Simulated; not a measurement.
YCl:

```
Y Cl
1.0
     1.87615    1.08320    9.17500
    -1.87615    1.08320    9.17500
     0.00000   -2.16639    9.17500
Y Cl
2 2
Direct
  0.78317 0.78317 0.78317
  0.21683 0.21683 0.21683
  0.61170 0.61170 0.61170
  0.38830 0.38830 0.38830
```

Base run:

* Program: an electronic-structure code
* Functional: LDA
* Potentials or basis: all-electron LAPW, scalar-relativistic
* Cutoff: 181 eV (chosen from the basis error)
* Basis error allowed: 0.002 eV/atom
* k mesh: 8 × 8 × 8
* Occupations: fermi-dirac, width 0.05 eV
* Spin: no spin polarisation

Its results: pressure -2.5 GPa; largest force 0.221 eV/Å.

**Question.** The run is repeated on the same cell with these changes: functional from LDA to PBEsol. What comes out?

**Answer.** Pressure -0.6 GPa; largest force 0.146 eV/Å.

PBEsol binds less tightly than LDA, so the same cell stands under more pressure.

Wall times with 4 atoms in the input: PBEsol band structure, 35 s; LDA band structure, 35 s. They ran on 2 threads of Arm Neoverse V1. Each time covers all that its run computed. The hosts were shared, so the times are rough. The program was a development build.
